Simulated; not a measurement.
Crystal: Ta2O5.

```
Ta O
1.0
     3.84141    0.00000    0.00000
     0.00000    3.86272    0.00000
    -1.81894    0.00000    6.52896
Ta O
2 5
Direct
  0.35047 0.00000 0.20869
  0.64953 0.00000 0.79131
  0.50000 0.00000 0.50000
  0.81024 0.00000 0.12938
  0.18976 0.00000 0.87062
  0.33788 0.50000 0.20167
  0.66212 0.50000 0.79833
```

The cell comes from a database or a generator and needn't be the stable form of this composition.

| Property | Result |
| --- | --- |
| Program | unnamed code |
| Task | relaxation of cell and atoms |
| Functional | PBE |
| Potentials or basis | built-in PAW |
| Cutoff | 420 eV (not typed: the program's choice for these potentials) |
| k mesh | 7 × 7 × 4 |
| Occupations | fermi-dirac, width 0.05 eV |
| Spin | no spin polarisation |

At the start: volume 13.84 Å³/atom.

Task: Where does the relaxation end?

Result: It ends after 7 steps and the volume is 14.10 Å³/atom (+1.9 %); space group Cmmm (No. 65, to 0.05 Å).

The path:
```tsv
step	energy change (eV)	largest force (eV/Å)	volume (Å³)
1	0.0000	0.0694	96.88
2	-0.0151	0.0241	98.89
3	-0.0166	0.0208	98.65
4	-0.0172	0.0059	98.64
5	-0.0249	0.0062	98.64
6	-0.0248	0.0020	98.71
7	-0.0250	0.0018	98.71
```

Final structure:
```cif
data_structure
_symmetry_space_group_name_H-M 'P 1'
_symmetry_Int_Tables_number 1
_cell_length_a 3.8663
_cell_length_b 3.8858
_cell_length_c 6.8447
_cell_angle_alpha 90.000
_cell_angle_beta 106.285
_cell_angle_gamma 90.000
_cell_volume 98.71
loop_
_atom_site_label
_atom_site_type_symbol
_atom_site_fract_x
_atom_site_fract_y
_atom_site_fract_z
_atom_site_occupancy
Ta1 Ta 0.35408 0.00000 0.20893 1
Ta2 Ta 0.64592 0.00000 0.79107 1
O1 O 0.50000 0.00000 0.50000 1
O2 O 0.81445 0.00000 0.13000 1
O3 O 0.18555 0.00000 0.87000 1
O4 O 0.35007 0.50000 0.20329 1
O5 O 0.64993 0.50000 0.79671 1
```

Caveat: the plane-wave basis is chosen anew once the cell has moved, so the energies of steps on either side of that aren't comparable; the pressure holds a Pulay correction of +0.6 GPa for the finite cutoff.

Run time: a run of the PBE cell relaxation behind this (7 atoms in its input) took 23 s of wall time on 4 threads of Arm Neoverse V1, with a peak memory of 0.51 GiB. The command was `dft run input.yaml --threads 4 --pin off --max-ram 11264MiB --backend cpu --events-out ev --progress --plain --runs-dir out`. The host was shared, so the time is rough. The program was a development build.
